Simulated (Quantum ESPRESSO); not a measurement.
# TiPd (P4/mmm) in Quantum ESPRESSO: reference runs, part 2 of 2

Quantum ESPRESSO 7.5. Earlier steps stand in the parts before.

**3. Single point, PBEsol, 14.39 Å³/atom**

pw.in reads:

```
&CONTROL
  calculation = 'scf'
  prefix = 'pwscf'
  outdir = './tmp'
  pseudo_dir = './pseudo'
  tprnfor = .true.
  tstress = .true.
  disk_io = 'nowf'
/
&SYSTEM
  ibrav = 0
  nat = 2
  ntyp = 2
  ecutwfc = 45
  ecutrho = 360
  nbnd = 21
  occupations = 'smearing'
  smearing = 'fd'
  degauss = 0.00367493
/
&ELECTRONS
  conv_thr = 4d-10
  electron_maxstep = 120
  mixing_beta = 0.5
/
ATOMIC_SPECIES
Pd   106.4200 pd_pbesol_v1.4.uspp.F.UPF
Ti    47.8670 ti_pbesol_v1.4.uspp.F.UPF
CELL_PARAMETERS angstrom
   2.7572498757    0.0000000000    0.0000000000
   0.0000000000    2.7572498757    0.0000000000
   0.0000000000    0.0000000000    3.7868489491
ATOMIC_POSITIONS crystal
Pd     0.5000000000    0.5000000000    0.5000000000
Ti     0.0000000000    0.0000000000    0.0000000000
K_POINTS automatic
9 9 7 0 0 0
```

Potentials or basis: GBRV 1.5 PBEsol.

Started as:

```
OMP_NUM_THREADS=1 mpirun -n 2 pw.x -nk 2 -in pw.in > pw.out
```

Wall time 44 s (2 MPI ranks of Intel Xeon at 2.50GHz (Skylake/Cascade Lake), shared host); peak memory 0.2 GiB.

The run converged. Its results:

```
Free energy            : -4324.8186 eV
Pressure               : 7.3 GPa
Band gap on the k mesh : none (metal or under the smearing width)
```

**4. Single point, PBEsol, 14.70 Å³/atom**

Changes to pw.in since step 3:

```diff
@@ -29,5 +29,5 @@
 CELL_PARAMETERS angstrom
-   2.7572498757    0.0000000000    0.0000000000
-   0.0000000000    2.7572498757    0.0000000000
-   0.0000000000    0.0000000000    3.7868489491
+   2.7766677681    0.0000000000    0.0000000000
+   0.0000000000    2.7766677681    0.0000000000
+   0.0000000000    0.0000000000    3.8135177781
 ATOMIC_POSITIONS crystal
```

Started as:

```
OMP_NUM_THREADS=1 mpirun -n 2 pw.x -nk 2 -in pw.in > pw.out
```

It took 37 s on 2 MPI ranks of Intel Xeon at 2.50GHz (Skylake/Cascade Lake), shared host; peak memory 0.2 GiB.

The run converged. Its results:

- Free energy: -4324.8392 eV
- Pressure: 3.1 GPa
- Band gap on the k mesh: none (metal or under the smearing width)

**5. Single point, PBEsol, 15.01 Å³/atom**

Changes to pw.in since step 4:

```diff
@@ -29,5 +29,5 @@
 CELL_PARAMETERS angstrom
-   2.7766677681    0.0000000000    0.0000000000
-   0.0000000000    2.7766677681    0.0000000000
-   0.0000000000    0.0000000000    3.8135177781
+   2.7958178061    0.0000000000    0.0000000000
+   0.0000000000    2.7958178061    0.0000000000
+   0.0000000000    0.0000000000    3.8398187318
 ATOMIC_POSITIONS crystal
```

Started as:

```
OMP_NUM_THREADS=1 mpirun -n 2 pw.x -nk 2 -in pw.in > pw.out
```

It took 43 s on 2 MPI ranks of Intel Xeon at 2.50GHz (Skylake/Cascade Lake), shared host; peak memory 0.2 GiB.

It converged, with:

```yaml
Free_energy: -4324.8445 eV
Pressure: -0.7 GPa
Band_gap_on_the_k_mesh: none (metal or under the smearing width)
```

**6. Single point, PBEsol, 15.31 Å³/atom**

Changes to pw.in since step 5:

```diff
@@ -29,5 +29,5 @@
 CELL_PARAMETERS angstrom
-   2.7958178061    0.0000000000    0.0000000000
-   0.0000000000    2.7958178061    0.0000000000
-   0.0000000000    0.0000000000    3.8398187318
+   2.8147090400    0.0000000000    0.0000000000
+   0.0000000000    2.8147090400    0.0000000000
+   0.0000000000    0.0000000000    3.8657642400
 ATOMIC_POSITIONS crystal
```

Potentials or basis: GBRV 1.5 PBEsol.

Started as:

```
OMP_NUM_THREADS=1 mpirun -n 2 pw.x -nk 2 -in pw.in > pw.out
```

pw.out:

```text
This program is part of the open-source Quantum ESPRESSO suite
     for quantum simulation of materials; please cite
         "P. Giannozzi et al., J. Phys.:Condens. Matter 21 395502 (2009);
         "P. Giannozzi et al., J. Phys.:Condens. Matter 29 465901 (2017);
         "P. Giannozzi et al., J. Chem. Phys. 152 154105 (2020);
     in publications or presentations arising from this work. More details at

     Message from routine setup:
     using ibrav=0 with symmetry is DISCOURAGED, use correct ibrav instead

     K-points division:     npool     =       2
     Subspace diagonalization in iterative solution of the eigenvalue problem:
     a serial algorithm will be used

     G-vector sticks info
     --------------------
     sticks:   dense  smooth     PW     G-vecs:    dense   smooth      PW
     Sum         805     405    129                23761     8411    1497

     Using Slab Decomposition

     bravais-lattice index     =            0
     lattice parameter (alat)  =       5.3190  a.u.
     unit-cell volume          =     206.6803 (a.u.)^3
     number of atoms/cell      =            2
     number of atomic types    =            2
     number of electrons       =        28.00
     number of Kohn-Sham states=           21
     kinetic-energy cutoff     =      45.0000  Ry
     charge density cutoff     =     360.0000  Ry
     scf convergence threshold =      4.0E-10
     mixing beta               =       0.5000
     number of iterations used =            8  plain     mixing
     Exchange-correlation= SLA  PW   PSX  PSC
[... 120 lines left out ...]
     Smooth grid:     8411 G-vectors     FFT dimensions: (  24,  24,  32)

     Check: negative core charge=   -0.000008

     Initial potential from superposition of free atoms

     starting charge      26.5000, renormalised to      28.0000

     negative rho (up, down):  7.660E-02 0.000E+00
     Starting wfcs are   22 randomized atomic wfcs

     Self-consistent Calculation

     iteration #  1     ecut=    45.00 Ry     beta= 0.50
     Davidson diagonalization with overlap
     ethr =  1.00E-02,  avg # of iterations =  3.5

     negative rho (up, down):  7.128E-02 0.000E+00
[... 157 lines left out ...]
     iteration # 19     ecut=    45.00 Ry     beta= 0.50
     Davidson diagonalization with overlap
     ethr =  4.73E-10,  avg # of iterations =  1.6

     negative rho (up, down):  7.661E-02 0.000E+00

     End of self-consistent calculation

          k = 0.0000 0.0000 0.0000 (  1059 PWs)   bands (ev):

   -39.7507 -33.8063 -33.6358 -33.6358 -16.1602 -15.8117 -15.8117   9.7209
    11.7135  11.8898  14.1555  14.1555  15.2259  16.5811  17.6929  19.7912
    19.7912  20.0674  20.1521  28.1685  29.0848
[... 351 lines left out ...]
   -39.6334 -33.7848 -33.7845 -33.7760 -16.2250 -16.2241 -16.0806  12.0897
    12.7966  12.8422  14.1780  15.3841  15.5266  15.9689  16.6865  19.1183
    20.6393  23.7520  24.9584  25.0183  26.4049

     the Fermi energy is    17.0574 ev

!    total energy              =    -317.86959554 Ry
     estimated scf accuracy    <          3.4E-10 Ry
     smearing contrib. (-TS)   =      -0.00135333 Ry
     internal energy E=F+TS    =    -317.86824222 Ry

     The total energy is F=E-TS. E is the sum of the following terms:
     one-electron contribution =     -85.56920087 Ry
     hartree contribution      =      60.46459401 Ry
     xc contribution           =     -49.01888820 Ry
     ewald contribution        =    -243.74474715 Ry

     convergence has been achieved in  19 iterations

     negative rho (up, down):  7.661E-02 0.000E+00

     Forces acting on atoms (cartesian axes, Ry/au):

     atom    1 type  1   force =     0.00000000    0.00000000    0.00000000
     atom    2 type  2   force =     0.00000000    0.00000000    0.00000000

     Total force =     0.000000     Total SCF correction =     0.000000

     Computing stress (Cartesian axis) and pressure

     negative rho (up, down):  7.661E-02 0.000E+00
          total   stress  (Ry/bohr**3)                   (kbar)     P=      -40.13
  -0.00024821   0.00000000   0.00000000          -36.51        0.00        0.00
   0.00000000  -0.00024821   0.00000000            0.00      -36.51        0.00
   0.00000000   0.00000000  -0.00032200            0.00        0.00      -47.37

=------------------------------------------------------------------------------=
   JOB DONE.
=------------------------------------------------------------------------------=
```

Wall time 39 s (2 MPI ranks of Intel Xeon at 2.50GHz (Skylake/Cascade Lake), shared host); peak memory 0.22 GiB.

Results:

```
Free energy            : -4324.8362 eV
Pressure               : -4.0 GPa
Band gap on the k mesh : none (metal or under the smearing width)
```

**7. Single point, PBEsol, 15.62 Å³/atom**

Changes to pw.in since step 6:

```diff
@@ -29,5 +29,5 @@
 CELL_PARAMETERS angstrom
-   2.8147090400    0.0000000000    0.0000000000
-   0.0000000000    2.8147090400    0.0000000000
-   0.0000000000    0.0000000000    3.8657642400
+   2.8333500405    0.0000000000    0.0000000000
+   0.0000000000    2.8333500405    0.0000000000
+   0.0000000000    0.0000000000    3.8913660738
 ATOMIC_POSITIONS crystal
```

Started as:

```
OMP_NUM_THREADS=1 mpirun -n 2 pw.x -nk 2 -in pw.in > pw.out
```

Wall time 40 s (2 MPI ranks of Intel Xeon at 2.50GHz (Skylake/Cascade Lake), shared host); peak memory 0.22 GiB.

The run converged. Its results:

- Free energy: -4324.8157 eV
- Pressure: -7.0 GPa
- Band gap on the k mesh: none (metal or under the smearing width)

**8. Single point, PBEsol, 15.93 Å³/atom**

Changes to pw.in since step 7:

```diff
@@ -29,5 +29,5 @@
 CELL_PARAMETERS angstrom
-   2.8333500405    0.0000000000    0.0000000000
-   0.0000000000    2.8333500405    0.0000000000
-   0.0000000000    0.0000000000    3.8913660738
+   2.8517489329    0.0000000000    0.0000000000
+   0.0000000000    2.8517489329    0.0000000000
+   0.0000000000    0.0000000000    3.9166353927
 ATOMIC_POSITIONS crystal
```

Started as:

```
OMP_NUM_THREADS=1 mpirun -n 2 pw.x -nk 2 -in pw.in > pw.out
```

It took 47 s on 2 MPI ranks of Intel Xeon at 2.50GHz (Skylake/Cascade Lake), shared host; peak memory 0.22 GiB.

The run converged. Its results:

| Item | Value |
| --- | --- |
| Free energy | -4324.7844 eV |
| Pressure | -9.7 GPa |
| Band gap on the k mesh | none (metal or under the smearing width) |

**9. Single point, PBEsol, 16.23 Å³/atom**

Changes to pw.in since step 8:

```diff
@@ -29,5 +29,5 @@
 CELL_PARAMETERS angstrom
-   2.8517489329    0.0000000000    0.0000000000
-   0.0000000000    2.8517489329    0.0000000000
-   0.0000000000    0.0000000000    3.9166353927
+   2.8699134286    0.0000000000    0.0000000000
+   0.0000000000    2.8699134286    0.0000000000
+   0.0000000000    0.0000000000    3.9415827876
 ATOMIC_POSITIONS crystal
```

Potentials or basis: GBRV 1.5 PBEsol.

Started as:

```
OMP_NUM_THREADS=1 mpirun -n 2 pw.x -nk 2 -in pw.in > pw.out
```

Wall time 43 s (2 MPI ranks of Intel Xeon at 2.50GHz (Skylake/Cascade Lake), shared host); peak memory 0.22 GiB.

The run converged. Its results:

| Item | Value |
| --- | --- |
| Free energy | -4324.7434 eV |
| Pressure | -12.1 GPa |
| Band gap on the k mesh | none (metal or under the smearing width) |

**10. Equation of state, PBEsol**

Potentials or basis: GBRV 1.5 PBEsol.

This step only gathers the single runs of the series.

Results:

```
Equilibrium volume                        : 14.97 Å³/atom
Bulk modulus at fixed shape and positions : 176 GPa
Pressure derivative of the bulk modulus   : 4.6
```

Energy against volume, from the lowest point:
| volume (Å³/atom) | energy (meV/atom) |
| --- | --- |
| 14.395 | 12.92 |
| 14.701 | 2.64 |
| 15.007 | 0.00 |
| 15.313 | 4.16 |
| 15.620 | 14.40 |
| 15.926 | 30.05 |
| 16.232 | 50.54 |

Caveat: the cell was scaled at fixed shape and fractional positions, which overstates the stiffness of a crystal with free parameters, most of all of layers and chains.

**11. Single point, PBEsol (atoms moved at random, drawn with an rms of 0.05 Å)**

Changes to pw.in since step 9:

```diff
@@ -29,8 +29,8 @@
 CELL_PARAMETERS angstrom
-   2.8699134286    0.0000000000    0.0000000000
-   0.0000000000    2.8699134286    0.0000000000
-   0.0000000000    0.0000000000    3.9415827876
+   2.8147090400    0.0000000000    0.0000000000
+   0.0000000000    2.8147090400    0.0000000000
+   0.0000000000    0.0000000000    3.8657642400
 ATOMIC_POSITIONS crystal
-Pd     0.5000000000    0.5000000000    0.5000000000
-Ti     0.0000000000    0.0000000000    0.0000000000
+Pd     0.5113320000    0.4891660000    0.5000840000
+Ti    -0.0041190000   -0.0074900000    0.0197560000
 K_POINTS automatic
```

Started as:

```
OMP_NUM_THREADS=1 mpirun -n 2 pw.x -nk 2 -in pw.in > pw.out
```

Wall time 2.5 min (2 MPI ranks of Intel Xeon at 2.50GHz (Skylake/Cascade Lake), shared host); peak memory 0.28 GiB.

The run converged. Its results:

```
Free energy            : -4324.8162 eV
Pressure               : -3.5 GPa
Largest force          : 0.467 eV/Å
Band gap on the k mesh : none (metal or under the smearing width)
```

Forces on the atoms (eV/Å):
```
Pd  -0.139  0.030  0.445
Ti   0.139 -0.030 -0.445
```

Stress tensor (GPa, compression positive):
```
-3.17 -0.01 -0.26
-0.01 -3.11  0.06
-0.26  0.06 -4.30
```

Levels at points of the mesh, in eV from the Fermi level:
```tsv
k point	band 12	band 13	band 14	band 15	band 16	band 17
(0.00, 0.00, 0.00)	-2.91	-1.85	-0.48	0.60	2.72	2.73
```

**12. The runs side by side**

```csv
task,cell,gap on the mesh (eV),pressure (GPa)
single point,as given,none,-4.0
equation of state,as given,-,-
single point,"atoms moved at random, drawn with an rms of 0.05 Å",none,-3.5
```

Alike in all rows: level PBEsol; potentials or basis GBRV 1.5 PBEsol; no spin polarisation; k mesh 9 × 9 × 7; cutoff (eV) 612; smearing fermi-dirac 0.05 eV.

Caveats: the cell was scaled at fixed shape and fractional positions, which overstates the stiffness of a crystal with free parameters, most of all of layers and chains (some runs).

Absolute energies hang on the potentials; compare differences alone.
